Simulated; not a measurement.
## All-electron card of TlBiTe₂

```
Tl Bi Te
1.0
     2.26333    1.30674    7.70588
    -2.26333    1.30674    7.70588
     0.00000   -2.61347    7.70588
Tl Bi Te
1 1 2
Direct
  0.00000 0.00000 0.00000
  0.50000 0.50000 0.50000
  0.75000 0.75000 0.75000
  0.25000 0.25000 0.25000
```

Atoms are numbered in the order listed.

The conventional cell has a = 4.527 Å, b = 4.527 Å, c = 23.118 Å, α = 90.00°, β = 90.00°, γ = 120.00°. Around Tl (atom 1) lie 6 Te at 3.25 Å. Bi (atom 2) has 6 Te at 3.25 Å as nearest neighbours. Around Te (atom 3) lie 3 Tl at 3.25 Å and 3 Bi at 3.25 Å.

The cell is COD entry 2310403, as deposited and not checked against the literature; nothing was relaxed. Its inner coordinates are ideal values, not refined ones.

Spin–orbit coupling is left out, though it moves levels of the heavy atoms by tenths of an eV or more.

All numbers are computed: DFT, PBE, all-electron LAPW, scalar-relativistic; DFT, PBE, PAW with the program's default frozen-core files, scalar-relativistic.

For LAPW: a Γ-centred 10×10×10 k mesh, Fermi–Dirac smearing of 0.05 eV, basis error target 1 meV/atom, no spin polarisation. PAW takes a cutoff of 420 eV at this cell. The runs share mesh, smearing and spin set-up. Values come from LAPW unless marked.

| Quantity | Value |
| --- | --- |
| Pressure at this cell | 0.73 GPa |
| Band gap | 0.20 eV, indirect from Γ to F (0.5, 0, 0.5) (so small a gap may close at points that the mesh and path miss) |
| Stress xx, yy, zz (compression positive) | 1.04, 1.04, 0.11 GPa |
| Largest force | 0.817 eV/Å on Te3 |
| Smallest direct gap on the path | 0.31 eV |
| Löwdin charges (with 0.09 e of the cell spilling out of the atomic basis, so their sizes and signs hang on that basis) | Tl1 -0.18, Bi2 0.39, Te3 -0.06 e |
| Bader charges (from the PAW run) | Tl1 +0.37, Bi2 +0.70, Te3 -0.54 e |
| Volume per atom | 34.19 Å³ |

Timing: of two timed runs behind this (inputs of 4 atoms), the shorter needed 88 s of wall time and the longer 3.9 min, on one thread of Arm Neoverse V1. Launch command: `dft run input.yaml --threads 1 --pin off --max-ram 3072MiB --backend cpu --events-out ev --progress --plain --runs-dir out`. The hosts were shared, so the times are rough. The program was a development build.
